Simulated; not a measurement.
**Mn3Si: single point with PBE**

Mn3Si:

```
CELL_PARAMETERS angstrom
0.00000 2.86100 2.86100
2.86100 0.00000 2.86100
2.86100 2.86100 0.00000
ATOMIC_POSITIONS crystal
Mn 0.75000 0.75000 0.75000
Mn 0.25000 0.25000 0.25000
Mn 0.50000 0.50000 0.50000
Si 0.00000 0.00000 0.00000
```

| Quantity | Value |
| --- | --- |
| Program | unnamed code |
| Task | single point |
| Functional | PBE |
| Potentials or basis | built-in PAW |
| Cutoff | 420 eV (not typed: the program's choice for these potentials) |
| k mesh | 8 × 8 × 8 |
| Occupations | fermi-dirac, width 0.05 eV |
| Spin | collinear spin, ferromagnetic start |
| Starting moments | [5.5, 5.5, 5.5, 0.0] μB |

```yaml
Pressure: -8.1 GPa
Band_gap_on_the_k_mesh: none (metal or under the smearing width)
Net_moment: 1.01 μB per cell
Absolute_moment: 4.57 μB per cell
Site_moments: Mn -0.84, +2.59; Si +0.04 μB
```

Levels at points of the mesh, in eV from the Fermi level:
Spin up:
| k point | band 23 | band 24 | band 25 | band 26 | band 27 | band 28 |
| --- | --- | --- | --- | --- | --- | --- |
| (0.00, 0.00, 0.00) | -0.15 | 0.78 | 0.78 | 0.78 | 1.26 | 1.26 |
| (0.00, 0.00, -0.50) | -0.46 | -0.46 | -0.30 | -0.30 | 0.55 | 0.55 |
| (0.00, -0.50, -0.50) | -1.06 | -0.15 | -0.15 | 0.15 | 0.82 | 0.87 |
Spin down:
```tsv
k point	band 21	band 22	band 23	band 24	band 25	band 26	band 27	band 28
(0.00, 0.00, 0.00)	-1.39	0.01	0.01	0.01	0.77	0.77	1.91	1.91
(0.00, 0.00, -0.50)	-1.95	-1.22	-1.20	-1.20	0.93	0.93	1.46	1.72
(0.00, -0.50, -0.50)	-1.99	-0.86	-0.86	-0.23	0.61	0.72	0.90	1.19
```

It took 9 s on 2 threads of Arm Neoverse V1, with other jobs on the host, peak memory 0.43 GiB.

Caveat: the starting moments weren't kept.
